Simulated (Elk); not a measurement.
## Find the missing element

Cell vectors (Å):

```
 3.1967  0.0000  0.0000
-1.5983  2.7684  0.0000
 0.0000  0.0000  5.0578
```

```json
{"atom": "X", "a": "0.3333", "b": "0.6667", "c": "0.2500"}
{"atom": "X", "a": "0.6667", "b": "0.3333", "c": "0.7500"}
```

All numbers below come from LDA, all-electron APW+lo in Elk 11.2.3 with local patches, scalar-relativistic. k mesh 10×10×6, Fermi-Dirac smearing of 0.027 eV, RKmax 7.5, momentum cutoff 8 bohr⁻¹.

Directional Compton profiles J(p) of the electrons in bands (cores left out) of a crystal in the impulse approximation, Kohn-Sham momentum density, no correlation correction, a cell; Cartesian axes as in the cell vectors.

- Directions: x, y, z

```tsv
momentum (bohr⁻¹)	profile first (bohr)
0	12.64
0.25	12.26
0.5	11.01
0.75	9.224
1	6.778
1.25	5.583
1.5	4.293
1.75	3.428
2	2.875
2.25	2.547
2.5	2.268
2.75	2.077
3	1.927
3.25	1.793
3.5	1.664
3.75	1.529
4	1.388
```

Task: All X atoms are one element. Which one was computed?

Result: Hf; the crystal is Hf (P6_3/mmc).

Limits of these numbers: no spin-orbit coupling on heavy atoms; this read-out of Elk was held against a second program or published values on a few crystals only; momentum cutoff trims the tails of tight shells; anisotropy of a metal carries mesh noise.

Cost: the Elk run behind this (2 atoms in its input, one SCF iteration) took 6.1 min on one thread of Intel Xeon Platinum 8259CL (Skylake/Cascade Lake). The command was `OMP_NUM_THREADS=1 elk`. The host was shared with other jobs.
